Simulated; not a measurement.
input.yaml

```yaml
crystal:
  lattice:
    - [2.7721945361, 0.0, 0.0]
    - [0.0, 2.7721945361, 0.0]
    - [0.0, 0.0, 3.9204751105]
  atoms:
    - { symbol: Ir, position: [0.0, 0.0, 0.0] }
    - { symbol: Pt, position: [0.5, 0.5, 0.5] }
basis:
  ecutwfc: 420
kpoints:
  mp_grid: { grid: [12, 12, 10] }
hamiltonian:
  xc: pbe
scf:
  occupations: { method: gaussian, width: 0.1 }
output:
  forces: true
  stress: true
  eigenvalues: true
  populations: true
relax:
  adjacent_minimum: "off"
  f_tol: 0.01
  max_steps: 45
  cell: { stress_tol: 0.05 }
```

Run as
```bash
dft run input.yaml --threads 2 --pin off --max-ram 5120MiB --backend cpu --events-out ev --progress --plain --runs-dir out
```

Theory: DFT PBE, scalar-relativistic, plane waves, PAW.

Abridged output (iterations and final results):

```
SCF iter   1: F=—  HF=-24458.111060 eV  |F-HF|=—  |Δ(HF+E_count)|=         —  Δρ=6.33e-3  dr2=1.46e-2  ethr=1.77e-3  ⟨swp⟩=4.9  Hψ=14102  notcnv=0
SCF iter   2: F=—  HF=-24458.112415 eV  |F-HF|=—  |Δ(HF+E_count)|=   1.36e-3  Δρ=3.47e-3  dr2=5.02e-3  ethr=4.16e-5  ⟨swp⟩=1.5  Hψ=5174  notcnv=0
SCF iter   3: F=—  HF=-24458.112327 eV  |F-HF|=—  |Δ(HF+E_count)|=   8.74e-5  Δρ=5.22e-4  dr2=7.88e-5  ethr=1.44e-5  ⟨swp⟩=1.0  Hψ=3657  notcnv=0
SCF iter   4: F=—  HF=-24458.112310 eV  |F-HF|=—  |Δ(HF+E_count)|=   1.76e-5  Δρ=1.19e-4  dr2=8.87e-6  ethr=2.25e-7  ⟨swp⟩=2.5  Hψ=5848  notcnv=0
SCF iter   5: F=—  HF=-24458.112309 eV  |F-HF|=—  |Δ(HF+E_count)|=   1.19e-6  Δρ=3.73e-5  dr2=4.17e-7  ethr=2.53e-8  ⟨swp⟩=1.2  Hψ=3725  notcnv=0
SCF iter   6: F=-24458.112309 eV  HF=-24458.112309 eV  |F-HF|=7.83e-9  |Δ(HF+E_count)|=   2.88e-8  Δρ=9.34e-6  dr2=2.72e-8  ethr=2.86e-10  ⟨swp⟩=4.9  Hψ=12876  notcnv=0
SCF 1 converged in 6 iterations: F = -24458.112309 eV  dr2 = 2.72e-8
relax step   1: F+E_penalty+E_count = -24458.11230866 eV  Δ(F+E_penalty+E_count) = +0.000e0 eV  max|allowed force component| = 1.168e-28 eV/Å  Δτ_max = 0.0000 Å  P = -0.160 GPa  Ω = 30.129 Å³  (6 SCF iters, dr2 threshold 1.00e-7 eV, accepted)
Crystal: 2 atoms, lattice volume = 30.079 Å³
Initial density: handed on by an earlier stage of this run
Initial wavefunctions: those handed on with the density
SCF iter   1: F=—  HF=-24458.112490 eV  |F-HF|=—  |Δ(HF+E_count)|=         —  Δρ=7.90e-4  dr2=9.14e-5  ethr=4.96e-7  ⟨swp⟩=2.3  Hψ=18098  notcnv=0
SCF iter   2: F=—  HF=-24458.112473 eV  |F-HF|=—  |Δ(HF+E_count)|=   1.67e-5  Δρ=4.28e-4  dr2=2.82e-5  ethr=2.61e-7  ⟨swp⟩=1.0  Hψ=3696  notcnv=0
SCF iter   3: F=—  HF=-24458.112469 eV  |F-HF|=—  |Δ(HF+E_count)|=   3.77e-6  Δρ=3.65e-5  dr2=5.69e-7  ethr=8.06e-8  ⟨swp⟩=1.0  Hψ=3698  notcnv=0
SCF iter   4: F=-24458.112469 eV  HF=-24458.112469 eV  |F-HF|=1.99e-8  |Δ(HF+E_count)|=   1.34e-7  Δρ=9.39e-6  dr2=3.06e-8  ethr=1.63e-9  ⟨swp⟩=2.4  Hψ=5599  notcnv=0
SCF iter   5: F=-24458.112469 eV  HF=-24458.112469 eV  |F-HF|=6.62e-10  |Δ(HF+E_count)|=   3.83e-9  Δρ=2.13e-6  dr2=1.21e-9  ethr=8.75e-11  ⟨swp⟩=1.5  Hψ=4694  notcnv=0
SCF iter   6: F=-24458.112469 eV  HF=-24458.112469 eV  |F-HF|=2.55e-11  |Δ(HF+E_count)|=  9.82e-11  Δρ=4.46e-7  dr2=5.03e-11  ethr=3.45e-12  ⟨swp⟩=1.0  Hψ=9022  notcnv=0
SCF 2 converged in 6 iterations: F = -24458.112469 eV  dr2 = 5.03e-11
relax step   2: F+E_penalty+E_count = -24458.11246928 eV  Δ(F+E_penalty+E_count) = -1.606e-4 eV  max|allowed force component| = 1.972e-31 eV/Å  Δτ_max = 0.0000 Å  P = +0.332 GPa  Ω = 30.079 Å³  energy of the carried Pulay correction = +2.430e-5 eV  (6 SCF iters, dr2 threshold 2.00e-7 eV, accepted)
Crystal: 2 atoms, lattice volume = 30.130 Å³
SCF iter   1: F=—  HF=-24458.112509 eV  |F-HF|=—  |Δ(HF+E_count)|=         —  Δρ=3.57e-4  dr2=7.76e-5  ethr=2.19e-7  ⟨swp⟩=2.0  Hψ=17376  notcnv=0
SCF iter   2: F=—  HF=-24458.112496 eV  |F-HF|=—  |Δ(HF+E_count)|=   1.30e-5  Δρ=1.92e-4  dr2=2.23e-5  ethr=2.19e-7  ⟨swp⟩=1.0  Hψ=3696  notcnv=0
SCF iter   3: F=—  HF=-24458.112493 eV  |F-HF|=—  |Δ(HF+E_count)|=   2.65e-6  Δρ=3.19e-5  dr2=5.64e-7  ethr=6.37e-8  ⟨swp⟩=1.0  Hψ=3696  notcnv=0
SCF iter   4: F=-24458.112493 eV  HF=-24458.112493 eV  |F-HF|=1.19e-8  |Δ(HF+E_count)|=   1.18e-7  Δρ=6.67e-6  dr2=1.93e-8  ethr=1.61e-9  ⟨swp⟩=1.0  Hψ=3698  notcnv=0
SCF iter   5: F=-24458.112493 eV  HF=-24458.112493 eV  |F-HF|=7.71e-10  |Δ(HF+E_count)|=   4.88e-9  Δρ=1.82e-6  dr2=1.20e-9  ethr=5.51e-11  ⟨swp⟩=2.0  Hψ=4702  notcnv=0
SCF iter   6: F=-24458.112493 eV  HF=-24458.112493 eV  |F-HF|=4.37e-11  |Δ(HF+E_count)|=  2.58e-10  Δρ=4.55e-7  dr2=7.58e-11  ethr=3.44e-12  ⟨swp⟩=1.4  Hψ=10199  notcnv=0
SCF 3 converged in 6 iterations: F = -24458.112493 eV  dr2 = 7.58e-11
relax step   3: F+E_penalty+E_count = -24458.11249284 eV  Δ(F+E_penalty+E_count) = -2.357e-5 eV  max|allowed force component| = 4.388e-30 eV/Å  Δτ_max = 0.0000 Å  P = -0.168 GPa  Ω = 30.130 Å³  energy of the carried Pulay correction = +4.264e-8 eV  (6 SCF iters, dr2 threshold 2.00e-7 eV, accepted)
Crystal: 2 atoms, lattice volume = 30.112 Å³
SCF iter   1: F=—  HF=-24458.112520 eV  |F-HF|=—  |Δ(HF+E_count)|=         —  Δρ=1.70e-4  dr2=1.27e-5  ethr=3.83e-8  ⟨swp⟩=2.5  Hψ=17470  notcnv=0
SCF iter   2: F=—  HF=-24458.112513 eV  |F-HF|=—  |Δ(HF+E_count)|=   7.88e-6  Δρ=7.79e-5  dr2=3.29e-6  ethr=3.62e-8  ⟨swp⟩=1.0  Hψ=3696  notcnv=0
SCF iter   3: F=—  HF=-24458.112512 eV  |F-HF|=—  |Δ(HF+E_count)|=   3.73e-7  Δρ=1.39e-5  dr2=1.15e-7  ethr=9.41e-9  ⟨swp⟩=1.0  Hψ=3696  notcnv=0
SCF iter   4: F=-24458.112512 eV  HF=-24458.112512 eV  |F-HF|=1.44e-9  |Δ(HF+E_count)|=   2.35e-8  Δρ=3.33e-6  dr2=2.82e-9  ethr=3.30e-10  ⟨swp⟩=1.0  Hψ=3697  notcnv=0
SCF iter   5: F=-24458.112512 eV  HF=-24458.112512 eV  |F-HF|=1.09e-10  |Δ(HF+E_count)|=   1.02e-9  Δρ=7.12e-7  dr2=2.05e-10  ethr=8.05e-12  ⟨swp⟩=2.4  Hψ=5375  notcnv=0
SCF iter   6: F=-24458.112512 eV  HF=-24458.112512 eV  |F-HF|=7.28e-12  |Δ(HF+E_count)|=  5.46e-11  Δρ=2.06e-7  dr2=1.44e-11  ethr=1.00e-12  ⟨swp⟩=1.0  Hψ=9251  notcnv=0
SCF 4 converged in 6 iterations: F = -24458.112512 eV  dr2 = 1.44e-11
relax step   4: F+E_penalty+E_count = -24458.11251218 eV  Δ(F+E_penalty+E_count) = -1.934e-5 eV  max|allowed force component| = 9.516e-30 eV/Å  Δτ_max = 0.0000 Å  P = +0.012 GPa  Ω = 30.112 Å³  energy of the carried Pulay correction = +8.735e-6 eV  (6 SCF iters, dr2 threshold 9.25e-8 eV, accepted)
Initial wavefunctions: pseudopotential atomic-orbital guess (no wavefunctions were taken with the density)
SCF iter   1: F=—  HF=-24458.112509 eV  |F-HF|=—  |Δ(HF+E_count)|=         —  Δρ=8.75e-6  dr2=3.61e-9  ethr=8.40e-9  ⟨swp⟩=4.1  Hψ=26371  notcnv=0
SCF iter   2: F=—  HF=-24458.112502 eV  |F-HF|=—  |Δ(HF+E_count)|=   6.75e-6  Δρ=4.29e-6  dr2=7.92e-10  ethr=1.03e-11  ⟨swp⟩=2.0  Hψ=6555  notcnv=0
SCF iter   3: F=—  HF=-24458.112502 eV  |F-HF|=—  |Δ(HF+E_count)|=  6.88e-10  Δρ=5.65e-7  dr2=3.52e-11  ethr=2.26e-12  ⟨swp⟩=2.2  Hψ=6244  notcnv=0
SCF iter   4: F=-24458.112502 eV  HF=-24458.112502 eV  |F-HF|=1.09e-11  |Δ(HF+E_count)|=  1.09e-11  Δρ=1.11e-7  dr2=1.43e-12  ethr=1.00e-12  ⟨swp⟩=1.0  Hψ=3696  notcnv=0
SCF iter   5: F=-24458.112502 eV  HF=-24458.112502 eV  |F-HF|=3.64e-12  |Δ(HF+E_count)|=  3.64e-12  Δρ=2.46e-8  dr2=7.80e-14  ethr=1.00e-12  ⟨swp⟩=1.0  Hψ=3696  notcnv=0
SCF iter   6: F=-24458.112502 eV  HF=-24458.112502 eV  |F-HF|=3.64e-12  |Δ(HF+E_count)|=  7.28e-12  Δρ=5.79e-9  dr2=8.86e-15  ethr=1.00e-12  ⟨swp⟩=1.0  Hψ=3696  notcnv=0
SCF iter   7: F=-24458.112502 eV  HF=-24458.112502 eV  |F-HF|=0.00e0  |Δ(HF+E_count)|=  7.28e-12  Δρ=1.44e-9  dr2=7.44e-16  ethr=1.00e-12  ⟨swp⟩=1.0  Hψ=3696  notcnv=0
SCF iter   8: F=-24458.112502 eV  HF=-24458.112502 eV  |F-HF|=0.00e0  |Δ(HF+E_count)|=    0.00e0  Δρ=3.36e-10  dr2=2.02e-17  ethr=1.00e-12  ⟨swp⟩=2.0  Hψ=8692  notcnv=0
SCF 5 converged in 8 iterations: F = -24458.112502 eV  dr2 = 2.02e-17
SCF converged after 8 iterations
Free energy (F): -24458.112502 eV
Harris-Foulkes:  -24458.112502 eV  (|F-HF|=0.00e0)
Internal energy: -24458.098062 eV  (E = F + TS)
E sigma→0 (E₀):  -24458.105282 eV
Entropy (-TS):   -0.014440 eV (-7.220 meV/atom)
Fermi energy:    23.724119 eV
--- Per-component energies (eV) ---
  E_band       = -238.623303
  E_kinetic    = 1259.704038
  E_local      = -2598.027374  (includes V_loc(G=0)·N_el)
  E_nonlocal   = 271.949862
  E_hartree    = 975.191963
  E_xc         = -529.482384
  E_vxc        = -602.580330  (∫ρ·V_xc dr)
  E_paw        = -18677.153260  (= ΣΔE_a)
  E_vpaw       = -520.053682  (= ΣTr[D̂ρ^β])
  E_aug_tail   = 0.000257  (compensation charges beyond the density's cutoff)
  E_ewald      = -5160.281165
  E_smearing   = -0.014440  (= −TS)
--- Forces (eV/Å), atoms counted from 1 ---
  atom   1  Ir     0.00000000     0.00000000     0.00000000
  atom   2  Pt     0.00000000     0.00000000     0.00000000
--- Stress (GPa, compression-positive) ---
        0.021142       0.000000       0.000000
        0.000000       0.021142       0.000000
        0.000000       0.000000      -0.005779
  P = ⅓ Tr σ = 0.0122 GPa (0.122 kbar)
--- Band table (eV; the first three rows and the last of 168) ---
  k-point 0: bands = ["-75.1832", "-68.6552", "-29.4468", "-29.2669", "-29.2669", "-25.5141", "-25.3673", "-25.3673", "13.2946", "16.4774", "16.9632", "19.8976", "19.8976", "20.0586", "22.0614", "22.3186", "24.2369", "24.6294", "24.6294", "25.4311", "33.0469", "34.9153"]
  k-point 1: bands = ["-75.1832", "-68.6553", "-29.4458", "-29.2667", "-29.2667", "-25.5167", "-25.3676", "-25.3676", "13.4332", "16.5321", "17.0200", "19.9621", "19.9677", "19.9677", "22.0917", "22.2051", "24.1951", "24.4316", "24.4316", "24.7890", "33.8976", "35.2608"]
  k-point 2: bands = ["-75.1831", "-68.6553", "-29.4430", "-29.2661", "-29.2661", "-25.5234", "-25.3685", "-25.3685", "13.8400", "16.6686", "17.1870", "19.6933", "20.1750", "20.1750", "21.8767", "22.1771", "23.4395", "23.9171", "23.9171", "24.0798", "35.8936", "36.2132"]
  k-point 167: bands = ["-75.1612", "-68.6232", "-29.4868", "-29.4868", "-29.3886", "-25.6672", "-25.6672", "-25.4745", "17.7335", "18.1987", "18.8360", "18.8360", "19.4192", "19.4192", "21.3356", "22.3515", "23.8683", "25.2604", "30.4371", "31.5441", "32.0573", "32.0573"]
--- Relaxed structure (4 steps of the walk, 4 accepted, 1 SCFs on fresh bases) ---
  F+E_penalty+E_count = -24458.11250187 eV   max|allowed force component| = 3.303e-30 eV/Å   (the final SCF, on the basis selected at the relaxed cell)
  cell:  # Å, volume = 30.1118 Å³
    - [2.77532003, 0.0, 0.0]
    - [0.0, 2.77532003, 0.0]
    - [0.0, 0.0, 3.90940479]
  atoms:
    - { symbol: Ir, position: [0.0, 0.0, 0.0] }
    - { symbol: Pt, position: [0.5, 0.5, 0.5] }
--- Löwdin populations: 2 sites ---
  site symbol q [e]
     0     Ir     16.8287
     1     Pt     17.8180
  spilling = 0.010095 (of n_electrons = 35.000000)
```

The relaxation met its thresholds.

Time: 14 s on 2 threads of Arm Neoverse V1 (shared host), peak memory 0.4 GiB.

Spin–orbit coupling is left out, which can shift energies with elements as heavy as these.